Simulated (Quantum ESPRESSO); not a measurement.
# ScS (Fm-3m) in Quantum ESPRESSO: settings compared, part 2 of 4

Quantum ESPRESSO 7.5. Earlier steps stand in the parts before.

## 3. Phonon dispersion, PBEsol

pw.in reads:

```
&CONTROL
  calculation = 'scf'
  prefix = 'pwscf'
  outdir = './tmp'
  pseudo_dir = './pseudo'
  tprnfor = .true.
  tstress = .true.
  disk_io = 'low'
/
&SYSTEM
  ibrav = 0
  nat = 2
  ntyp = 2
  ecutwfc = 45
  ecutrho = 360
  nbnd = 15
  occupations = 'smearing'
  smearing = 'mp'
  degauss = 0.01999163
/
&ELECTRONS
  conv_thr = 4d-10
  electron_maxstep = 120
  mixing_beta = 0.5
/
ATOMIC_SPECIES
Sc    44.9559 sc_pbesol_v1.uspp.F.UPF
S     32.0600 s_pbesol_v1.4.uspp.F.UPF
CELL_PARAMETERS angstrom
   0.0000000000    2.5830000000    2.5830000000
   2.5830000000    0.0000000000    2.5830000000
   2.5830000000    2.5830000000    0.0000000000
ATOMIC_POSITIONS crystal
Sc     0.5000000000    0.5000000000    0.5000000000
S      0.0000000000    0.0000000000    0.0000000000
K_POINTS automatic
8 8 8 0 0 0
```

relax.in reads:

```
&CONTROL
  calculation = 'vc-relax'
  prefix = 'pwscf'
  outdir = './tmp'
  pseudo_dir = './pseudo'
  tprnfor = .true.
  tstress = .true.
  disk_io = 'low'
  nstep = 40
  forc_conv_thr = 0.0001
  etot_conv_thr = 1d-06
/
&SYSTEM
  ibrav = 0
  nat = 2
  ntyp = 2
  ecutwfc = 45
  ecutrho = 360
  nbnd = 15
  occupations = 'smearing'
  smearing = 'mp'
  degauss = 0.01999163
/
&ELECTRONS
  conv_thr = 4d-10
  electron_maxstep = 120
  mixing_beta = 0.5
/
&IONS
  ion_dynamics = 'bfgs'
/
&CELL
  cell_dynamics = 'bfgs'
  press = 0
  press_conv_thr = 0.2
/
ATOMIC_SPECIES
Sc    44.9559 sc_pbesol_v1.uspp.F.UPF
S     32.0600 s_pbesol_v1.4.uspp.F.UPF
CELL_PARAMETERS angstrom
   0.0000000000    2.5830000000    2.5830000000
   2.5830000000    0.0000000000    2.5830000000
   2.5830000000    2.5830000000    0.0000000000
ATOMIC_POSITIONS crystal
Sc     0.5000000000    0.5000000000    0.5000000000
S      0.0000000000    0.0000000000    0.0000000000
K_POINTS automatic
8 8 8 0 0 0
```

scf2.in reads:

```
&CONTROL
  calculation = 'scf'
  prefix = 'pwscf'
  outdir = './tmp'
  pseudo_dir = './pseudo'
  tprnfor = .true.
  tstress = .true.
  disk_io = 'low'
/
&SYSTEM
  ibrav = 0
  nat = 2
  ntyp = 2
  ecutwfc = 45
  ecutrho = 360
  nbnd = 15
  occupations = 'smearing'
  smearing = 'mp'
  degauss = 0.01999163
/
&ELECTRONS
  conv_thr = 1d-13
  electron_maxstep = 120
  mixing_beta = 0.5
  startingpot = 'file'
  startingwfc = 'file'
/
ATOMIC_SPECIES
Sc    44.9559 sc_pbesol_v1.uspp.F.UPF
S     32.0600 s_pbesol_v1.4.uspp.F.UPF
CELL_PARAMETERS angstrom
   0.0000000000    2.5731684010    2.5731684010
   2.5731684010    0.0000000000    2.5731684010
   2.5731684010    2.5731684010    0.0000000000
ATOMIC_POSITIONS crystal
Sc     0.5000000000    0.5000000000    0.5000000000
S      0.0000000000    0.0000000000    0.0000000000
K_POINTS automatic
8 8 8 0 0 0
```

ph.in reads:

```
phonon_bands of ScS
&INPUTPH
  prefix = 'pwscf'
  outdir = './tmp'
  tr2_ph = 1d-16
  fildyn = 'dyn'
  niter_ph = 60
  alpha_mix(1) = 0.4
  ldisp = .true.
  nq1 = 2
  nq2 = 2
  nq3 = 2
/
```

q2r.in reads:

```
&INPUT
  fildyn = 'dyn'
  zasr = 'crystal'
  flfrc = 'fc'
/
```

matdyn.in reads:

```
&INPUT
  asr = 'crystal'
  flfrc = 'fc'
  flfrq = 'freq'
  q_in_cryst_coord = .true.
  flvec = ' '
/
80
 0.0000000000  0.0000000000  0.0000000000
 0.0454545455  0.0000000000  0.0454545455
 0.0909090909  0.0000000000  0.0909090909
 0.1363636364  0.0000000000  0.1363636364
 0.1818181818  0.0000000000  0.1818181818
 0.2272727273  0.0000000000  0.2272727273
 0.2727272727  0.0000000000  0.2727272727
 0.3181818182  0.0000000000  0.3181818182
 0.3636363636  0.0000000000  0.3636363636
 0.4090909091  0.0000000000  0.4090909091
 0.4545454545  0.0000000000  0.4545454545
 0.5000000000  0.0000000000  0.5000000000
 0.5000000000  0.0500000000  0.5500000000
 0.5000000000  0.1000000000  0.6000000000
 0.5000000000  0.1500000000  0.6500000000
 0.5000000000  0.2000000000  0.7000000000
 0.5000000000  0.2500000000  0.7500000000
 0.4687500000  0.2812500000  0.7500000000
 0.4375000000  0.3125000000  0.7500000000
 0.4062500000  0.3437500000  0.7500000000
 0.3750000000  0.3750000000  0.7500000000
 0.3461538462  0.3461538462  0.6923076923
 0.3173076923  0.3173076923  0.6346153846
 0.2884615385  0.2884615385  0.5769230769
 0.2596153846  0.2596153846  0.5192307692
 0.2307692308  0.2307692308  0.4615384615
 0.2019230769  0.2019230769  0.4038461538
 0.1730769231  0.1730769231  0.3461538462
 0.1442307692  0.1442307692  0.2884615385
 0.1153846154  0.1153846154  0.2307692308
 0.0865384615  0.0865384615  0.1730769231
 0.0576923077  0.0576923077  0.1153846154
 0.0288461538  0.0288461538  0.0576923077
 0.0000000000  0.0000000000  0.0000000000
 0.0454545455  0.0454545455  0.0454545455
 0.0909090909  0.0909090909  0.0909090909
 0.1363636364  0.1363636364  0.1363636364
 0.1818181818  0.1818181818  0.1818181818
 0.2272727273  0.2272727273  0.2272727273
 0.2727272727  0.2727272727  0.2727272727
 0.3181818182  0.3181818182  0.3181818182
 0.3636363636  0.3636363636  0.3636363636
 0.4090909091  0.4090909091  0.4090909091
 0.4545454545  0.4545454545  0.4545454545
 0.5000000000  0.5000000000  0.5000000000
 0.5178571429  0.4642857143  0.5178571429
 0.5357142857  0.4285714286  0.5357142857
 0.5535714286  0.3928571429  0.5535714286
 0.5714285714  0.3571428571  0.5714285714
 0.5892857143  0.3214285714  0.5892857143
 0.6071428571  0.2857142857  0.6071428571
 0.6250000000  0.2500000000  0.6250000000
 0.5937500000  0.2500000000  0.6562500000
 0.5625000000  0.2500000000  0.6875000000
 0.5312500000  0.2500000000  0.7187500000
 0.5000000000  0.2500000000  0.7500000000
 0.5000000000  0.2750000000  0.7250000000
 0.5000000000  0.3000000000  0.7000000000
 0.5000000000  0.3250000000  0.6750000000
 0.5000000000  0.3500000000  0.6500000000
 0.5000000000  0.3750000000  0.6250000000
 0.5000000000  0.4000000000  0.6000000000
 0.5000000000  0.4250000000  0.5750000000
 0.5000000000  0.4500000000  0.5500000000
 0.5000000000  0.4750000000  0.5250000000
 0.5000000000  0.5000000000  0.5000000000
 0.4861111111  0.4861111111  0.5277777778
 0.4722222222  0.4722222222  0.5555555556
 0.4583333333  0.4583333333  0.5833333333
 0.4444444444  0.4444444444  0.6111111111
 0.4305555556  0.4305555556  0.6388888889
 0.4166666667  0.4166666667  0.6666666667
 0.4027777778  0.4027777778  0.6944444444
 0.3888888889  0.3888888889  0.7222222222
 0.3750000000  0.3750000000  0.7500000000
 0.6250000000  0.2500000000  0.6250000000
 0.5937500000  0.1875000000  0.5937500000
 0.5625000000  0.1250000000  0.5625000000
 0.5312500000  0.0625000000  0.5312500000
 0.5000000000  0.0000000000  0.5000000000
```

matdyn_dos.in reads:

```
&INPUT
  asr = 'crystal'
  flfrc = 'fc'
  dos = .true.
  fldos = 'phdos'
  nk1 = 12
  nk2 = 12
  nk3 = 12
  deltaE = 2
  flvec = ' '
  flfrq = ' '
/
```

Potentials or basis: GBRV 1.5 PBEsol.

Command:

```sh
OMP_NUM_THREADS=1 pw.x -in pw.in > pw.out
OMP_NUM_THREADS=1 pw.x -in relax.in > relax.out
OMP_NUM_THREADS=1 pw.x -in scf2.in > scf2.out
OMP_NUM_THREADS=1 ph.x -in ph.in > ph.out
OMP_NUM_THREADS=1 q2r.x -in q2r.in > q2r.out
OMP_NUM_THREADS=1 matdyn.x -in matdyn.in > matdyn.out
OMP_NUM_THREADS=1 matdyn.x -in matdyn_dos.in > matdyn_dos.out
```

pw.out:

```text
This program is part of the open-source Quantum ESPRESSO suite
     for quantum simulation of materials; please cite
[... 9 lines left out ...]
     --------------------
     sticks:   dense  smooth     PW     G-vecs:    dense   smooth      PW
     Sum        1177     583    187                26813     9409    1687

     Using Slab Decomposition

     bravais-lattice index     =            0
     lattice parameter (alat)  =       6.9030  a.u.
     unit-cell volume          =     232.5947 (a.u.)^3
     number of atoms/cell      =            2
     number of atomic types    =            2
     number of electrons       =        17.00
     number of Kohn-Sham states=           15
     kinetic-energy cutoff     =      45.0000  Ry
     charge density cutoff     =     360.0000  Ry
     scf convergence threshold =      4.0E-10
     mixing beta               =       0.5000
     number of iterations used =            8  plain     mixing
     Exchange-correlation= SLA  PW   PSX  PSC
[... 295 lines left out ...]

          k =-0.7071 0.1768-0.0000 (  1182 PWs)   bands (ev):

   -37.6861 -16.5591 -16.4904 -16.4805  -1.9498   6.0946   7.4030   7.4754
    11.2684  13.9151  14.4034  14.7006  14.9617  16.8444  20.4824

          k =-0.7071 0.3536 0.0000 (  1176 PWs)   bands (ev):

   -37.6861 -16.5248 -16.5248 -16.4849  -1.8455   6.5694   6.5694   6.9284
    13.1494  13.1494  14.2941  14.7041  14.7363  19.4279  19.9602

     the Fermi energy is    12.3513 ev

!    total energy              =    -118.54843379 Ry
     estimated scf accuracy    <          5.9E-11 Ry
     smearing contrib. (-TS)   =      -0.00056977 Ry
     internal energy E=F+TS    =    -118.54786402 Ry

     The total energy is F=E-TS. E is the sum of the following terms:
     one-electron contribution =     -29.93623439 Ry
     hartree contribution      =      21.64944833 Ry
     xc contribution           =     -21.79157175 Ry
     ewald contribution        =     -88.46950622 Ry

     convergence has been achieved in   8 iterations

     Forces acting on atoms (cartesian axes, Ry/au):

     atom    1 type  1   force =     0.00000000    0.00000000   -0.00000000
     atom    2 type  2   force =     0.00000000    0.00000000   -0.00000000

     Total force =     0.000000     Total SCF correction =     0.000000

     Computing stress (Cartesian axis) and pressure

          total   stress  (Ry/bohr**3)                   (kbar)     P=      -12.33
  -0.00008384   0.00000000   0.00000000          -12.33        0.00        0.00
   0.00000000  -0.00008384   0.00000000            0.00      -12.33        0.00
   0.00000000   0.00000000  -0.00008384            0.00        0.00      -12.33

=------------------------------------------------------------------------------=
   JOB DONE.
=------------------------------------------------------------------------------=
```

relax.out:

```text
This program is part of the open-source Quantum ESPRESSO suite
     for quantum simulation of materials; please cite
[... 9 lines left out ...]
     --------------------
     sticks:   dense  smooth     PW     G-vecs:    dense   smooth      PW
     Sum        1177     583    187                26813     9409    1687
[... 1511 lines left out ...]
  -0.00000030   0.00000000   0.00000000           -0.04        0.00        0.00
  -0.00000000  -0.00000030   0.00000000           -0.00       -0.04        0.00
   0.00000000   0.00000000  -0.00000030            0.00        0.00       -0.04

=------------------------------------------------------------------------------=
   JOB DONE.
=------------------------------------------------------------------------------=
```

scf2.out:

```text
This program is part of the open-source Quantum ESPRESSO suite
     for quantum simulation of materials; please cite
[... 9 lines left out ...]
     --------------------
     sticks:   dense  smooth     PW     G-vecs:    dense   smooth      PW
     Sum        1159     583    187                26469     9377    1639
[... 311 lines left out ...]
  -0.00000029  -0.00000000  -0.00000000           -0.04       -0.00       -0.00
  -0.00000000  -0.00000029  -0.00000000           -0.00       -0.04       -0.00
  -0.00000000  -0.00000000  -0.00000029           -0.00       -0.00       -0.04

=------------------------------------------------------------------------------=
   JOB DONE.
=------------------------------------------------------------------------------=
```

Run time: 14 min. Hardware: 1 thread of Arm Neoverse V1, shared host; peak memory 0.13 GiB.

Results:

```yaml
Free_energy: -1612.9350 eV
Relaxed_volume: 17.04 Å³/atom
Relaxed_cell: a = 3.639 Å, b = 3.639 Å, c = 3.639 Å, α = 60.00°, β = 60.00°, γ = 60.00°
Space_group_after_relaxing_to_0.05_Å: Fm-3m (No. 225)
Pressure_after_relaxing: 0.0 GPa
Band_gap_on_the_k_mesh: none (metal or under the smearing width)
Highest_phonon_frequency: 339 cm⁻¹
Zero-point_energy: 0.040 eV/atom
```

The path:
| step | energy change (eV) | largest force (eV/Å) | pressure (GPa) | volume (Å³) |
| --- | --- | --- | --- | --- |
| 1 | 0.0000 | 0.0000 | -1.23 | 34.47 |
| 2 | -0.0012 | 0.0000 | -0.56 | 34.25 |
| 3 | -0.0015 | 0.0000 | 0.02 | 34.07 |
| 4 | -0.0015 | 0.0000 | 0.00 | 34.07 |

Final structure:
```
CELL_PARAMETERS angstrom
0.00000 2.57317 2.57317
2.57317 0.00000 2.57317
2.57317 2.57317 0.00000
ATOMIC_POSITIONS crystal
Sc 0.50000 0.50000 0.50000
S 0.00000 0.00000 0.00000
```

Levels at points of the mesh, in eV from the Fermi level:
```csv
k point,band 5,band 6,band 7,band 8,band 9,band 10,band 11,band 12,band 13,band 14
"(0.00, 0.00, 0.00)",-15.62,-2.94,-2.94,-2.94,-0.35,-0.35,-0.35,0.18,0.18,2.69
"(0.00, 0.00, -0.50)",-14.12,-7.61,-5.03,-5.03,1.83,1.83,2.10,2.31,4.77,4.77
"(0.00, -0.50, -0.50)",-14.43,-6.43,-4.21,-4.21,-2.30,1.08,2.39,2.39,2.79,3.42
```

Phonon frequencies in cm⁻¹ (negative: imaginary):
| q point | frequencies |
| --- | --- |
| (0.000, 0.000, 0.000) | 0 0 0 326 326 326 |
| (0.318, 0.000, 0.318) | 83 83 175 298 326 326 |
| (0.500, 0.150, 0.650) | 107 108 166 301 329 337 |
| (0.346, 0.346, 0.692) | 90 136 173 299 309 335 |
| (0.144, 0.144, 0.288) | 32 109 142 301 306 326 |
| (0.091, 0.091, 0.091) | 36 48 48 323 323 323 |
| (0.409, 0.409, 0.409) | 37 176 176 286 286 316 |
| (0.589, 0.321, 0.589) | 86 143 173 297 306 331 |
| (0.500, 0.275, 0.725) | 100 103 197 280 332 333 |
| (0.500, 0.450, 0.550) | 34 178 186 282 287 318 |
| (0.431, 0.431, 0.639) | 73 154 179 291 301 325 |
| (0.562, 0.125, 0.562) | 114 122 128 322 323 338 |

Phonon frequencies at the corners of the path (cm⁻¹, interpolated; i marks imaginary ones):
```tsv
point	frequencies
Γ	0 0 0 326 326 326
X	116 116 120 327 327 339
W	101 101 197 279 334 334
K	99 133 158 308 313 336
L	6i 186 186 281 281 317
U	99 133 158 308 313 336
```

Phonon states per cell in windows of 20 cm⁻¹ (negative: imaginary):
```csv
from (cm⁻¹),total,Sc,S
0,0.00,0.00,0.00
20,0.06,0.04,0.02
40,0.28,0.22,0.06
60,0.34,0.27,0.07
80,0.37,0.28,0.09
100,0.37,0.28,0.10
120,0.47,0.38,0.09
140,0.29,0.24,0.05
160,0.39,0.34,0.05
180,0.44,0.40,0.03
200,0.00,0.00,0.00
220,0.00,0.00,0.00
240,0.00,0.00,0.00
260,0.05,0.00,0.05
280,0.86,0.08,0.78
300,0.96,0.19,0.77
320,1.11,0.28,0.83
```

Harmonic thermodynamics per atom at this volume (zero-point energy 40.2 meV, Debye temperature from the second moment 443 K):
```
 T (K)  free energy (meV)  entropy (k_B)  heat capacity Cv (k_B)
    50               39.8           0.34                    0.66
   100               36.8           1.07                    1.50
   200               21.4           2.44                    2.40
298.15               -3.8           3.47                    2.70
   500              -77.7           4.92                    2.89
   800             -224.0           6.29                    2.95
```

Caveat: the mesh is thin for the phonons of a metal; the q mesh is small, so phonon branches between its points and thermal values are rough.

(Part 2 of 4 ends here.)
